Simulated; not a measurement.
The system is Ca3PbO.

```
CELL_PARAMETERS angstrom
4.84700 0.00000 0.00000
0.00000 4.84700 0.00000
0.00000 0.00000 4.84700
ATOMIC_POSITIONS crystal
Pb 0.00000 0.00000 0.00000
Ca 0.50000 0.50000 0.00000
Ca 0.50000 0.00000 0.50000
Ca 0.00000 0.50000 0.50000
O 0.50000 0.50000 0.50000
```

| Property | Result |
| --- | --- |
| Program | unnamed code |
| Task | relaxation of cell and atoms |
| Functional | PBEsol |
| Potentials or basis | built-in PAW |
| Cutoff | 420 eV (not typed: the program's choice for these potentials) |
| k mesh | 6 × 6 × 6 |
| Occupations | fermi-dirac, width 0.05 eV |
| Spin | no spin polarisation |

At the start: volume 22.77 Å³/atom.

Question: How do energy, volume and symmetry change on relaxing?

Answer: It ends after 6 steps and the volume is 22.10 Å³/atom (-2.9 %); space group Pm-3m (No. 221, to 0.05 Å).

Step by step:
```tsv
step	energy change (eV)	largest force (eV/Å)	volume (Å³)
1	0.0000	0.0000	113.87
2	-0.0181	0.0000	109.48
3	-0.0193	0.0000	110.63
4	-0.0172	0.0000	110.63
5	-0.0173	0.0000	110.51
6	-0.0172	0.0000	110.51
```

Final structure:
```
Pb Ca O
1.0
     4.79888    0.00000    0.00000
     0.00000    4.79888    0.00000
     0.00000    0.00000    4.79888
Pb Ca O
1 3 1
Direct
  0.00000 0.00000 0.00000
  0.50000 0.50000 0.00000
  0.50000 0.00000 0.50000
  0.00000 0.50000 0.50000
  0.50000 0.50000 0.50000
```

Caveat: the plane-wave basis is chosen anew once the cell has moved, so the energies of steps on either side of that aren't comparable; the PAW data sets come from PBE, with cores solved anew for the run's functional, which leaves a small shift of forces and pressure.

The PBEsol cell relaxation behind this (5 atoms in its input) took 15 s of wall time on 2 threads of Arm Neoverse V2, with a peak memory of 0.41 GiB. Command: `dft run input.yaml --threads 2 --pin off --max-ram 5632MiB --backend cpu --events-out ev --progress --plain --runs-dir out`. The host was shared, so the time is rough. The program was a development build.
